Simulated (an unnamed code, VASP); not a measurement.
**TiS in VASP and in the unnamed code**

File INCAR:

```
PREC = Accurate ; ENCUT = 520
EDIFF = 1E-7 ; ISMEAR = -1
SIGMA = 0.05 ; LREAL = False
LASPH = True ; NELM = 100
ALGO = Normal ; ISIF = 2
LWAVE = False ; LCHARG = False
GGA = PE ; NBANDS = 16
```

The input KPOINTS:

```
Automatic mesh
0
Gamma
  9 9 8
```

Contents of POSCAR:

```
TiS
1.0
    3.2004751124      0.0000000000      0.0000000000
   -1.6002375562      2.7716927515      0.0000000000
    0.0000000000      0.0000000000      3.1513893538
Ti S
1 1
Direct
    0.6666666667      0.3333333333      0.0000000000
    0.0000000000      0.0000000000      0.5000000000
```

input.yaml

```yaml
crystal:
  lattice:
    - [3.2004751124, 0.0, 0.0]
    - [-1.6002375562, 2.7716927515, 0.0]
    - [0.0, 0.0, 3.1513893538]
  atoms:
    - { symbol: Ti, position: [0.6666666667, 0.3333333333, 0.0] }
    - { symbol: S, position: [0.0, 0.0, 0.5] }
hamiltonian:
  xc: pbe
  pseudopotentials: { kind: paw }
kpoints:
  mp_grid: { grid: [9, 9, 8] }
scf:
  occupations: { method: fermi_dirac, width: 0.05 }
output:
  forces: true
  stress: true
  eigenvalues: true
  write_density: true
  write_potential: true
  elf: true
  volumetric_format: npy
```

Change from the starting cell: volume scaled by 0.94.

Alike in both runs: task single point; functional PBE; k mesh 9 × 9 × 8; occupations fermi-dirac, width 0.05 eV; no spin polarisation.

```csv
,VASP,unnamed code
version,VASP 6.6.1,unnamed code
potentials or method,"VASP PAW PBE potentials, release 64 (Ti_sv, S)",unnamed-code PAW
plane-wave cutoff (eV),520,420
valence electrons in the cell,18,18
```

The unnamed code gave:

| Item | Value |
| --- | --- |
| gap on the k mesh at the Fermi level (eV) | none |
| pressure (GPa) | 10.4 |
| largest component of the traceless stress (GPa) | 1.44 |

Problem. Which values does VASP return?

Solution. gap on the k mesh at the Fermi level (eV): none; pressure (GPa): 10.4; largest component of the traceless stress (GPa): 1.51.

A gap of «none» marks a metal or a gap that the smearing closes.

Time and hardware:

- unnamed code: 2.1 s of wall time on 1 thread of an Intel Xeon at 2.3 GHz, started by `dft run input.yaml --threads 1 --pin off --max-ram 3584MiB --backend cpu --events-out ev --progress --plain --runs-dir out`.

Each time is that of a single run on a host shared with other jobs, which can slow it. A run may also have computed things that aren't shown. The unnamed code was a development build.
